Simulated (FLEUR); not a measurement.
# Pb (P6_3/mmc) in FLEUR: notebook, part 2 of 2

FLEUR MaX-R8.1 (later development tree).

**5. Equation of state, r2SCAN, 29.31 Å³/atom**

The input, inp.xml:

```xml
<?xml version="1.0" encoding="UTF-8" standalone="no"?>
<fleurInput fleurInputVersion="0.39">
   <comment>
      Pb                                                                                                  
   </comment>
   <calculationSetup>
      <cutoffs Kmax="4.1" Gmax="12.7" GmaxXC="12.7" numbands="0"/>
      <scfLoop itmax="80" minDistance="0.0001" maxIterBroyd="30" imix="Anderson" alpha="0.05" precondParam="0.0" spinf="2.0" sdNocoIR="T"/>
      <coreElectrons ctail="F" frcor="F" kcrel="0" coretail_lmax="0"/>
      <xcFunctional name="LibXC" relativisticCorrections="F">
         <LibXCName exchange="mgga_x_r2scan" correlation="mgga_c_r2scan"/>
         <AuxGGA exchange="117" correlation="130"/>
      </xcFunctional>
      <magnetism jspins="1"/>
      <soc l_soc="F" theta="0.0" phi="0.0" spav="F"/>
      <expertModes spex="0" secvar="F"/>
      <geometryOptimization l_f="F" forcealpha="1.0" forcemix="BFGS" epsdisp="0.00001" epsforce="0.00001"/>
      <ldaU l_linMix="F" mixParam="0.05" spinf="1.0"/>
   </calculationSetup>
   <cell>
      <bzIntegration valenceElectrons="40.0" mode="hist" fermiSmearingEnergy="0.00183747">
         <kPointListSelection listName="default-1"/>
         <!-- k-points included here -->
         <xi:include xmlns:xi="http://www.w3.org/2001/XInclude" href="kpts.xml"> </xi:include>
      </bzIntegration>
      <!-- symmetry operations included here -->
      <xi:include xmlns:xi="http://www.w3.org/2001/XInclude" href="sym.xml"> </xi:include>
      <bulkLattice scale="1.0000000000">
         <bravaisMatrix>
            <row-1>    6.5762469136079993     0.0000000000000000     0.0000000000000000</row-1>
            <row-2>   -3.2881234568039996     5.6951968888005178     0.0000000000000000</row-2>
            <row-3>    0.0000000000000000     0.0000000000000000    10.5635690365139983</row-3>
         </bravaisMatrix>
      </bulkLattice>
   </cell>
   <atomSpecies>
      <species name="Lead (Pb)" element="Pb" atomicNumber="82">
         <mtSphere radius="2.66" gridPoints="879" logIncrement="0.015"/>
         <atomicCutoffs lmax="10" lnonsphr="10"/>
         <electronConfig flipSpins="F">
            <coreConfig>(1s1/2) (2s1/2) (2p1/2) (2p3/2) (3s1/2) (3p1/2) (3p3/2) (4s1/2) (3d3/2) (3d5/2) (4p1/2) (4p3/2) (4d3/2) (4d5/2) (4f5/2) (4f7/2) (5s1/2)</coreConfig>
            <valenceConfig>(5p1/2) (5p3/2) (6s1/2) (5d3/2) (5d5/2) (6p1/2) (6p3/2)</valenceConfig>
            <stateOccupation state="(6p1/2)" spinUp="0.333333" spinDown="0.333333"/>
            <stateOccupation state="(6p3/2)" spinUp="0.666667" spinDown="0.666667"/>
         </electronConfig>
         <energyParameters s="6" p="6" d="5" f="5"/>
         <lo type="SCLO" l="1" n="5" eDeriv="0"/>
         <lo type="SCLO" l="1" n="5" eDeriv="1"/>
         <lo type="SCLO" l="0" n="6" eDeriv="2"/>
         <lo type="SCLO" l="2" n="5" eDeriv="2"/>
         <lo type="SCLO" l="3" n="5" eDeriv="2"/>
      </species>
   </atomSpecies>
   <atomGroups>
      <atomGroup species="Lead (Pb)">
         <relPos label="                   1">-1.000/3.000 1.000/3.000 -1.000/4.000</relPos>
         <relPos label="                   2">1.000/3.000 -1.000/3.000 1.000/4.000</relPos>
         <force calculate="T" relaxXYZ="TTT"/>
      </atomGroup>
   </atomGroups>
   <output dos="F" band="F" slice="F">
      <checks vchk="F" cdinf="F"/>
      <bandDOS minEnergy="-.5*Htr" maxEnergy="0.5*Htr" sigma="0.015" storeEVData="T"/>
      <vacuumDOS vacdos="F" integ="F" star="F" nstars="0" locx1="0.0" locy1="0.0" locx2="0.0" locy2="0.0" nstm="0" tworkf="0.0"/>
      <unfoldingBand unfoldBand="F" supercellX="1" supercellY="1" supercellZ="1"/>
      <plotting iplot="0" polar="F">
         <plot TwoD="T" vec1="  1.0  0.0  0.0" vec2="  0.0  1.0  0.0" vec3="  0.0  0.0  1.0" zero="  0.0  0.0  0.0" file="plot"/>
      </plotting>
      <chargeDensitySlicing numkpt="0" minEigenval="0.0" maxEigenval="0.0" nnne="0" pallst="F"/>
      <specialOutput eonly="F"/>
      <moessbauerParams electricFieldGradient="T" isomerShift="T" coreHyperfine="T" valenceHyperfine="T"/>
      <magneticCircularDichroism mcd="F" energyLo="-10.0" energyUp="0.0"/>
   </output>
  <!-- We include the file relax.xml here to enable relaxations (see documentation) -->
  <xi:include xmlns:xi="http://www.w3.org/2001/XInclude" href="relax.xml"> <xi:fallback/> </xi:include>
</fleurInput>
```

Started as:

```bash
$ inpgen -f crystal.txt -profile fastHighL
$ # inp.xml edited to the form shown
$ fleur_MPI
```

Run time: 50 s. Hardware: 1 thread of Arm Neoverse V1, shared host; peak memory 0.09 GiB.

Results (log left out):

```
Free energy                                           : -1138858.7794 eV
Band gap on the k mesh                                : none (metal or under the smearing width)
Valence electrons inside the program's atomic spheres : Pb 18.05 (radii Pb 2.66 bohr)
```

Caveat: the meta-GGA is that of a development version, with a GGA for the radial functions and cores and without core tails.

**6. Equation of state, r2SCAN, 30.49 Å³/atom (volume scaled by 1.04)**

inp.xml: that of step 5 with these lines changed.

```diff
@@ -27,3 +27,3 @@
       <xi:include xmlns:xi="http://www.w3.org/2001/XInclude" href="sym.xml"> </xi:include>
-      <bulkLattice scale="1.0000000000">
+      <bulkLattice scale="1.0131594038">
          <bravaisMatrix>
```

Potentials or basis: all-electron, FLAPW.

Started as:

```bash
$ inpgen -f crystal.txt -profile fastHighL
$ # inp.xml edited to the form shown
$ fleur_MPI
```

It took 56 s on 1 thread of Arm Neoverse V1, shared host; peak memory 0.09 GiB.

It converged, with:

```yaml
Free_energy: -1138858.8076 eV
Band_gap_on_the_k_mesh: none (metal or under the smearing width)
Valence_electrons_inside_the_program's_atomic_spheres: Pb 18.02 (radii Pb 2.66 bohr)
```

Caveat: the meta-GGA is that of a development version, with a GGA for the radial functions and cores and without core tails.

**7. Equation of state, r2SCAN, 31.07 Å³/atom (volume scaled by 1.06)**

inp.xml: that of step 6 with these lines changed.

```diff
@@ -27,3 +27,3 @@
       <xi:include xmlns:xi="http://www.w3.org/2001/XInclude" href="sym.xml"> </xi:include>
-      <bulkLattice scale="1.0131594038">
+      <bulkLattice scale="1.0196128224">
          <bravaisMatrix>
```

Started as:

```bash
$ inpgen -f crystal.txt -profile fastHighL
$ # inp.xml edited to the form shown
$ fleur_MPI
```

It took 53 s on 1 thread of Arm Neoverse V1, shared host; peak memory 0.09 GiB.

The run converged. Its results:

```
Free energy                                           : -1138858.8117 eV
Band gap on the k mesh                                : none (metal or under the smearing width)
Valence electrons inside the program's atomic spheres : Pb 18.01 (radii Pb 2.66 bohr)
```

Caveat: the meta-GGA is that of a development version, with a GGA for the radial functions and cores and without core tails.

**8. Equation of state, r2SCAN**

No new run: the results of the series are fitted here.

Results:

| Quantity | Value |
| --- | --- |
| Equilibrium volume | 31.19 Å³/atom (rough: see the caveat) |
| Bulk modulus at fixed shape and positions | 40 GPa (rough) |

Energy against volume, from the lowest point:
| volume (Å³/atom) | energy (meV/atom) |
| --- | --- |
| 27.555 | 69.66 |
| 28.141 | 46.78 |
| 29.314 | 16.14 |
| 30.486 | 2.05 |
| 31.073 | 0.00 |

Caveat: the minimum lies near or beyond the end of the volumes run; the meta-GGA is that of a development version, with a GGA for the radial functions and cores and without core tails; the cell was scaled at fixed shape and fractional positions, which overstates the stiffness of a crystal with free parameters, most of all of layers and chains.
